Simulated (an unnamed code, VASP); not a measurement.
# Two plane-wave programs on SrTe

Contents of INCAR:

```
SYSTEM = SrTe
  PREC = Accurate
  ENCUT = 520
  EDIFF = 1E-6
  ISMEAR = 0
  SIGMA = 0.03
  LREAL = .False.
  LASPH = .True.
  NELM = 100
  ALGO = Normal
  ISIF = 2
  LWAVE = .False.
  LCHARG = .False.
  GGA = PS
  NBANDS = 15
```

The input KPOINTS:

```
regular mesh
0
Gamma
  8 8 8
  0 0 0
```

File POSCAR:

```
SrTe
1.0
    4.0879160000      0.0000000000      0.0000000000
    0.0000000000      4.0879160000      0.0000000000
    0.0000000000      0.0000000000      3.9652785200
Sr Te
1 1
Direct
    0.0000000000      0.0000000000      0.0000000000
    0.5000000000      0.5000000000      0.5000000000
```

Input for the unnamed code:

```yaml
crystal:
  lattice:
    - [4.087916, 0.0, 0.0]
    - [0.0, 4.087916, 0.0]
    - [0.0, 0.0, 3.96527852]
  atoms:
    - { symbol: Sr, position: [0.0, 0.0, 0.0] }
    - { symbol: Te, position: [0.5, 0.5, 0.5] }
basis:
  ecutwfc: 420
kpoints:
  mp_grid: { grid: [8, 8, 8] }
hamiltonian:
  xc: pbesol
scf:
  occupations: { method: gaussian, width: 0.03 }
output:
  forces: true
  stress: true
  eigenvalues: true
```

Change from the starting cell: strain +0.000 along x and y, -0.030 along z, atoms carried along.

Alike in both runs: task single point; functional PBEsol; k mesh 8 × 8 × 8; occupations gaussian, width 0.03 eV; no spin polarisation.

|  | VASP | unnamed code |
| --- | --- | --- |
| version | VASP 6.6.1 | unnamed code |
| potentials or method | VASP PAW PBE potentials, release 64 (Sr_sv, Te) | scalar-relativistic, plane waves, PAW |
| plane-wave cutoff (eV) | 520 | 420 |
| valence electrons in the cell | 16 | 26 |

```tsv
	VASP	unnamed code	unnamed code less VASP
gap on the k mesh at the Fermi level (eV)	0.05	0.07	+0.022
least direct gap on the mesh (eV)	0.05	0.07	+0.022
pressure (GPa)	-0.7	-0.9	-0.17
largest component of the traceless stress (GPa)	2.00	2.00	+0.006
```

The two sets of potentials don't hold the same shells in valence.

Caveats: the PAW data sets were made with another functional, which shifts forces and pressure a little (VASP); spin-orbit coupling is left out, which moves the levels of the heavy elements. A k mesh can miss the band edges.
